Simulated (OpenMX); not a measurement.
The system is NbC (Niobocarbide).

```
Nb C
1.0
     0.00000    2.23455    2.23455
     2.23455    0.00000    2.23455
     2.23455    2.23455    0.00000
Nb C
1 1
Direct
  0.00000 0.00000 0.00000
  0.50000 0.50000 0.50000
```

Base run:

- Program: OpenMX 3.8.5
- Functional: PBE
- Potentials or basis: OpenMX 2013 PBE set, Nb7.0-s3p2d2f1, C6.0-s3p2d2, grid cutoff 400 Ry
- k mesh: 11 × 11 × 11
- Occupations: fermi-dirac, width 0.05 eV
- Spin: no spin polarisation

Its results: pressure 3.7 GPa.

The run is repeated on the same cell with these changes: potentials or basis from OpenMX 2013 PBE set, Nb7.0-s3p2d2f1, C6.0-s3p2d2, grid cutoff 400 Ry to OpenMX 2013 PBE set, Nb7.0-s3p2d2, C6.0-s2p2d1, grid cutoff 400 Ry. What comes out?

Pressure 6.9 GPa.

Caveats: the basis of atomic orbitals isn't converged, which shifts pressures, moduli and gaps.

Of two timed runs behind this (PBE band structure), the shorter took 7.5 min of wall time and the longer 8.6 min, on one thread of Intel Xeon 6975P-C (Granite Rapids) or Intel Xeon Platinum 8175M (Skylake/Cascade Lake). Shared hosts.
